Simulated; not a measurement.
Runs of the program on GaP. The structure is hexagonal, space group P6_3mc (No. 186). Conventional cell: a = 3.842 Å, b = 3.842 Å, c = 6.333 Å, α = 90.00°, β = 90.00°, γ = 120.00°. Ga (site symmetry 3m) has 4 P at 2.36 to 2.37 Å as nearest neighbours. P (site symmetry 3m) is surrounded by 4 Ga at 2.36 to 2.37 Å. Measurements of this composition are mostly on another form, of space group No. 216.

```tsv
task	level	potentials or basis	cell	k mesh	cutoff (eV)	points for each segment of the path	gap on the mesh (eV)	pressure (GPa)	V0 of scaled cells (Å³/atom)	relaxed volume (Å³/atom)	B0 (GPa)
equation of state	PBE	SPMS NC	as given	8 × 8 × 4	925	-	-	-	20.91	-	(d)
equation of state	r2SCAN	built-in PAW	as given	8 × 8 × 4	500	-	-	-	20.25	-	87
relaxation of cell and atoms	rPW86-PBE	built-in PAW	relaxed	8 × 8 × 4	420	-	(b)	0.0	-	21.57	-
band structure	revPBE	built-in PAW	as given	8 × 8 × 4	420	14	1.44	4.0	-	-	-
equation of state	PBE	built-in PAW small core	as given	8 × 8 × 4	420	-	-	-	20.86	-	77
single point	PBE	built-in PAW	as given	6 × 6 × 3	420	-	(c)	(a)	-	-	-
relaxation of cell and atoms	PBEsol+D3(BJ)	built-in PAW	relaxed	8 × 8 × 4	420	-	1.36	0.0	-	19.57	-
```

Alike in all rows: no spin polarisation; smearing fermi-dirac 0.05 eV.

Question: Fill in the values left out.

Answer: (a) 2.5; (b) 1.19; (c) 1.37; (d) 76.

Caveats: the cell was scaled at fixed shape and fractional positions, which overstates the stiffness of a crystal with free parameters, most of all of layers and chains (some runs); the PAW data sets come from PBE, with cores solved anew for the run's functional, which leaves a small shift of forces and pressure (some runs); the plane-wave basis is chosen anew once the cell has moved, so the energies of steps on either side of that aren't comparable (some runs); the PAW data sets were made with another functional, which shifts forces and pressure a little (some runs); odd divisions of the mesh miss points on the zone boundary, where band edges often lie, so the gap on the mesh can be too wide (some runs).

A k mesh can miss the band edges, and the runs leave out spin-orbit coupling on Ga.

Wall-clock times with 4 atoms in the input: PBE single point, 1.4 s; revPBE band structure, 11 s; PBEsol+D3(BJ) cell relaxation, 12 s; rPW86-PBE cell relaxation, 13 s; PBE equation of state (2 runs), 20 to 50 s each; r2SCAN equation of state, 48 s. They ran on 2 threads of Arm Neoverse V1. This isn't a like-for-like benchmark. The hosts were shared with other jobs. The program was a development build.
